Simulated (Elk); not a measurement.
FeNi (P4/mmm): Fourier components of the computed spin density

```
CELL_PARAMETERS angstrom
2.53300 0.00000 0.00000
0.00000 2.53300 0.00000
0.00000 0.00000 3.58200
ATOMIC_POSITIONS crystal
Fe 0.00000 0.00000 0.00000
Ni 0.50000 0.50000 0.50000
```

The geometry is a structure as deposited in COD, held fixed and not relaxed.

Settings: LDA, 13×13×9 k mesh, Fermi–Dirac smearing of 0.08 eV. Elk is version 11.2.3 with local patches, all-electron APW+lo. Site moments are integrated in spheres about the atoms. Seed fields start moments on Fe1↑, Ni2↑.

Site moments (μB): Fe1 2.60, Ni2 0.66. Cell moment 3.21 μB.

F_M is the Fourier component of the spin density over the cell (no orbital part, no thermal factor), F_c that of the electron density; indices refer to the reciprocal vectors of the cell shown.

```json
{"h k l": "0 0 0", "equivalent reflections": "1", "sin θ/λ (1/Å)": "0.000", "size of F_M (μB/cell)": "3.209", "size of F_c (e/cell)": "54.00"}
{"h k l": "0 0 -1", "equivalent reflections": "2", "sin θ/λ (1/Å)": "0.140", "size of F_M (μB/cell)": "?", "size of F_c (e/cell)": "2.17"}
{"h k l": "1 0 0", "equivalent reflections": "4", "sin θ/λ (1/Å)": "0.197", "size of F_M (μB/cell)": "1.366", "size of F_c (e/cell)": "2.18"}
{"h k l": "-1 0 1", "equivalent reflections": "8", "sin θ/λ (1/Å)": "0.242", "size of F_M (μB/cell)": "2.143", "size of F_c (e/cell)": "39.08"}
{"h k l": "1 1 0", "equivalent reflections": "4", "sin θ/λ (1/Å)": "0.279", "size of F_M (μB/cell)": "1.883", "size of F_c (e/cell)": "36.49"}
{"h k l": "0 0 -2", "equivalent reflections": "2", "sin θ/λ (1/Å)": "0.279", "size of F_M (μB/cell)": "1.834", "size of F_c (e/cell)": "36.53"}
{"h k l": "-1 1 1", "equivalent reflections": "8", "sin θ/λ (1/Å)": "0.312", "size of F_M (μB/cell)": "0.797", "size of F_c (e/cell)": "1.94"}
{"h k l": "-1 0 2", "equivalent reflections": "8", "sin θ/λ (1/Å)": "0.342", "size of F_M (μB/cell)": "0.635", "size of F_c (e/cell)": "1.82"}
{"h k l": "2 0 0", "equivalent reflections": "4", "sin θ/λ (1/Å)": "0.395", "size of F_M (μB/cell)": "1.081", "size of F_c (e/cell)": "29.60"}
{"h k l": "-1 -1 2", "equivalent reflections": "8", "sin θ/λ (1/Å)": "0.395", "size of F_M (μB/cell)": "1.055", "size of F_c (e/cell)": "29.62"}
{"h k l": "2 0 -1", "equivalent reflections": "8", "sin θ/λ (1/Å)": "0.419", "size of F_M (μB/cell)": "0.408", "size of F_c (e/cell)": "1.63"}
{"h k l": "0 0 3", "equivalent reflections": "2", "sin θ/λ (1/Å)": "0.419", "size of F_M (μB/cell)": "0.406", "size of F_c (e/cell)": "1.64"}
{"h k l": "2 1 0", "equivalent reflections": "8", "sin θ/λ (1/Å)": "0.441", "size of F_M (μB/cell)": "0.407", "size of F_c (e/cell)": "1.62"}
{"h k l": "-2 -1 -1", "equivalent reflections": "16", "sin θ/λ (1/Å)": "0.463", "size of F_M (μB/cell)": "0.763", "size of F_c (e/cell)": "26.12"}
{"h k l": "-1 0 -3", "equivalent reflections": "8", "sin θ/λ (1/Å)": "0.463", "size of F_M (μB/cell)": "0.730", "size of F_c (e/cell)": "26.15"}
{"h k l": "2 0 -2", "equivalent reflections": "8", "sin θ/λ (1/Å)": "0.484", "size of F_M (μB/cell)": "0.640", "size of F_c (e/cell)": "25.21"}
{"h k l": "1 1 -3", "equivalent reflections": "8", "sin θ/λ (1/Å)": "0.503", "size of F_M (μB/cell)": "0.242", "size of F_c (e/cell)": "1.42"}
{"h k l": "-2 -1 2", "equivalent reflections": "16", "sin θ/λ (1/Å)": "0.522", "size of F_M (μB/cell)": "0.229", "size of F_c (e/cell)": "1.38"}
{"h k l": "2 2 0", "equivalent reflections": "4", "sin θ/λ (1/Å)": "0.558", "size of F_M (μB/cell)": "0.468", "size of F_c (e/cell)": "22.12"}
{"h k l": "0 0 -4", "equivalent reflections": "2", "sin θ/λ (1/Å)": "0.558", "size of F_M (μB/cell)": "?", "size of F_c (e/cell)": "22.14"}
{"h k l": "-2 2 -1", "equivalent reflections": "8", "sin θ/λ (1/Å)": "0.576", "size of F_M (μB/cell)": "?", "size of F_c (e/cell)": "1.27"}
{"h k l": "2 0 -3", "equivalent reflections": "8", "sin θ/λ (1/Å)": "0.576", "size of F_M (μB/cell)": "0.127", "size of F_c (e/cell)": "1.20"}
{"h k l": "0 -3 0", "equivalent reflections": "4", "sin θ/λ (1/Å)": "0.592", "size of F_M (μB/cell)": "0.076", "size of F_c (e/cell)": "1.12"}
{"h k l": "-1 0 -4", "equivalent reflections": "8", "sin θ/λ (1/Å)": "0.592", "size of F_M (μB/cell)": "0.116", "size of F_c (e/cell)": "1.16"}
{"h k l": "0 -3 -1", "equivalent reflections": "8", "sin θ/λ (1/Å)": "0.608", "size of F_M (μB/cell)": "0.307", "size of F_c (e/cell)": "20.43"}
{"h k l": "2 -1 3", "equivalent reflections": "16", "sin θ/λ (1/Å)": "0.608", "size of F_M (μB/cell)": "0.280", "size of F_c (e/cell)": "20.45"}
{"h k l": "-3 -1 0", "equivalent reflections": "8", "sin θ/λ (1/Å)": "0.624", "size of F_M (μB/cell)": "0.295", "size of F_c (e/cell)": "19.94"}
{"h k l": "2 2 -2", "equivalent reflections": "8", "sin θ/λ (1/Å)": "0.624", "size of F_M (μB/cell)": "0.277", "size of F_c (e/cell)": "19.96"}
{"h k l": "-1 1 -4", "equivalent reflections": "8", "sin θ/λ (1/Å)": "0.624", "size of F_M (μB/cell)": "0.261", "size of F_c (e/cell)": "19.96"}
{"h k l": "-3 1 1", "equivalent reflections": "16", "sin θ/λ (1/Å)": "0.640", "size of F_M (μB/cell)": "0.074", "size of F_c (e/cell)": "1.03"}
{"h k l": "0 -3 -2", "equivalent reflections": "8", "sin θ/λ (1/Å)": "0.655", "size of F_M (μB/cell)": "0.031", "size of F_c (e/cell)": "0.96"}
{"h k l": "-3 -1 2", "equivalent reflections": "16", "sin θ/λ (1/Å)": "0.684", "size of F_M (μB/cell)": "0.168", "size of F_c (e/cell)": "18.34"}
{"h k l": "2 0 -4", "equivalent reflections": "8", "sin θ/λ (1/Å)": "0.684", "size of F_M (μB/cell)": "0.149", "size of F_c (e/cell)": "18.35"}
{"h k l": "2 2 3", "equivalent reflections": "8", "sin θ/λ (1/Å)": "0.698", "size of F_M (μB/cell)": "0.068", "size of F_c (e/cell)": "0.91"}
{"h k l": "0 0 5", "equivalent reflections": "2", "sin θ/λ (1/Å)": "0.698", "size of F_M (μB/cell)": "0.036", "size of F_c (e/cell)": "0.89"}
{"h k l": "2 -3 0", "equivalent reflections": "8", "sin θ/λ (1/Å)": "0.712", "size of F_M (μB/cell)": "0.088", "size of F_c (e/cell)": "0.90"}
```

Q: What belongs in the row "0 0 -1", column "size of F_M (μB/cell)"?

A: 1.612.

Q: Give the missing entry: row "0 0 -4", column "size of F_M (μB/cell)".

A: 0.435.

Q: Give the missing entry: row "-2 2 -1", column "size of F_M (μB/cell)".

A: 0.210.

Elk makes no search for lower states. The magnetic state is the one that this cell and start allow. It needn't be the compound's measured order, which may need a larger cell or be absent.

Cost: the Elk run behind this (2 atoms in its input) took 1.9 min (wall time) on 2 threads of Arm Neoverse V1. Command: `OMP_NUM_THREADS=2 elk`. The host was shared with other jobs.
